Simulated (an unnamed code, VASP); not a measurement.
# Two plane-wave programs on Cu2O (Cuprite)

The input INCAR:

```
SYSTEM = Cu2O
PREC = Accurate
ENCUT = 520
EDIFF = 1E-6
ISMEAR = 0
SIGMA = 0.014
LREAL = .False.
LASPH = .True.
NELM = 80
ALGO = Fast
ISIF = 2
LWAVE = .False.
LCHARG = .False.
GGA = PE
```

File KPOINTS:

```
Automatic mesh
0
Gamma
  6 6 6
  0 0 0
```

POSCAR

```
Cu2O
1.0
    4.2600000000      0.0000000000      0.0000000000
    0.0000000000      4.2600000000      0.0000000000
    0.0000000000      0.0000000000      4.2600000000
Cu O
4 2
Direct
    0.7500000000      0.2500000000      0.7500000000
    0.7500000000      0.7500000000      0.2500000000
    0.2500000000      0.7500000000      0.7500000000
    0.2500000000      0.2500000000      0.2500000000
    0.5000000000      0.5000000000      0.5000000000
    0.0000000000      0.0000000000      0.0000000000
```

File input.yaml:

```yaml
crystal:
  lattice:
    - [4.26, 0.0, 0.0]
    - [0.0, 4.26, 0.0]
    - [0.0, 0.0, 4.26]
  atoms:
    - { symbol: Cu, position: [0.75, 0.25, 0.75] }
    - { symbol: Cu, position: [0.75, 0.75, 0.25] }
    - { symbol: Cu, position: [0.25, 0.75, 0.75] }
    - { symbol: Cu, position: [0.25, 0.25, 0.25] }
    - { symbol: O, position: [0.5, 0.5, 0.5] }
    - { symbol: O, position: [0.0, 0.0, 0.0] }
hamiltonian:
  xc: pbe
  pseudopotentials: { kind: paw }
kpoints:
  mp_grid: { grid: [6, 6, 6] }
scf:
  occupations: { method: gaussian, width: 0.014 }
output:
  forces: true
  stress: true
  eigenvalues: true
  write_density: true
  write_potential: true
  elf: true
  volumetric_format: npy
```

Alike in both runs: task single point; functional PBE; k mesh 6 × 6 × 6; occupations gaussian, width 0.014 eV; no spin polarisation.

|  | VASP | unnamed code |
| --- | --- | --- |
| version | VASP 6.6.1 | unnamed code |
| potentials or method | VASP PAW PBE potentials, release 64 (Cu, O) | unnamed-code PAW |
| plane-wave cutoff (eV) | 520 | 420 |
| valence electrons in the cell | 56 | 88 |

VASP gave:

```
gap on the k mesh at the Fermi level (eV) : 0.54
least direct gap on the mesh (eV)         : 0.54
pressure (GPa)                            : 4.1
```

Which values does the unnamed code return?

gap on the k mesh at the Fermi level (eV): 0.53; least direct gap on the mesh (eV): 0.53; pressure (GPa): 3.2.

The functional is the same, so the differences come from potentials, cutoffs and numerics. The two sets of potentials don't hold the same shells in valence.

Caveats: the pressure holds a Pulay correction of +0.4 GPa for the finite cutoff (unnamed code). A k mesh can miss the band edges. A hybrid or GW would open this gap; PBE tends to underestimate it.

Cost of the runs:

- unnamed code: 6.3 s of wall time on 2 threads of an Intel Xeon at 2.5 GHz (Skylake/Cascade Lake), started by `dft run input.yaml --threads 2 --pin off --max-ram 5632MiB --backend cpu --events-out ev --progress --plain --runs-dir out`.

Each run was timed once on a host shared with other jobs, which can slow it. A run may also have computed things that aren't shown. The unnamed code was a development build. These times show the scale of the cost.
